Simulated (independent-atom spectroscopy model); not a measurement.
# X-ray fluorescence of Gd₂O₃

Material: Gd₂O₃, density 8.313 g/cm³ (from a DFT-relaxed cell). Calculated with the Sherman equation for a thick sample under monochromatic light: primary fluorescence only, ideal detector. Only a fixed set of main lines is modelled (Kα, Kβ; from Sc Lℓ, Lη, Lα, Lβ1-4,6,15, Lγ1-3; from Gd Mα and Mβ, which are rough), and Siegbahn partners within 80 eV are merged at their weighted mean. Lines under 1 keV or 0.3 % are left out.

Input settings:

```yaml
task: "xrf"
elements: ["Gd", "O"]
counts: [2, 3]
density: 8.313   # g/cm^3
photon_energy: 30.0   # keV
incidence_angle: 45   # deg
take_off_angle: 45   # deg
```

Conditions: 30 keV photons, incidence 45°, take-off 45° from the surface.

```tsv
energy (keV)	assignment	relative intensity	depth (μm)
1.185	Gd Mα1,2	0.62	0.46
5.362	Gd Lℓ	3.1	3.0
6.050	Gd Lη	1.8	4.0
6.054	Gd Lα1,2	100.0	4.0
6.687	Gd Lβ4	26.1	5.1
6.713	Gd Lβ1	84.0	5.1
6.832	Gd Lβ3	39.2	5.3
6.867	Gd Lβ6	1.3	5.4
7.102	Gd Lβ2,15	24.7	5.9
7.790	Gd Lγ1	8.4	2.9
8.098	Gd Lγ2,3	7.2	2.4
```

The depth is the 1/e sampling depth of each line in this geometry.

No peak is listed for O: its lines are not excited, lie outside the range or fall under the cut.
